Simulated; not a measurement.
Ag2S:

```
CELL_PARAMETERS angstrom
0.00000 3.12399 3.12399
3.12399 0.00000 3.12399
3.12399 3.12399 0.00000
ATOMIC_POSITIONS crystal
Ag 0.25000 0.25000 0.25000
Ag 0.75000 0.75000 0.75000
S 0.00000 0.00000 0.00000
```

The cell is a database's computed one.

Base run:

```yaml
Program: an electronic-structure code
Functional: RPBE
Potentials_or_basis: built-in PAW
Cutoff: "420 eV (not typed: the program's choice for these potentials)"
k_mesh: 7 × 7 × 7
Occupations: fermi-dirac, width 0.05 eV
Spin: no spin polarisation
```

Its results: band gap on the k mesh none (metal or under the smearing width); pressure 2.6 GPa.

Problem. After a change of settings the same cell gave: band gap on the k mesh none (metal or under the smearing width); pressure -1.8 GPa. Which change was it?
A. functional from RPBE to revPBE
B. functional from RPBE to BLYP
C. functional from RPBE to r2SCAN; cutoff from 420 eV (not typed: the program's choice for these potentials) to 500 eV (not typed: the program's choice for these potentials)

Solution. C.

Caveats: the PAW data sets come from PBE, with cores solved anew for the run's functional, which leaves a small shift of forces and pressure.

Runs at the PBE level aren't shown here.

Wall time of the runs with 3 atoms in the input: RPBE band structure, 1 s; BLYP band structure, 1.1 s; revPBE band structure, 1.4 s; r2SCAN band structure, 2.1 s. They ran on 2 threads of AMD EPYC 9R45 (Zen 5). This isn't a like-for-like benchmark. The hosts were shared, so the times are rough. The program was a development build.
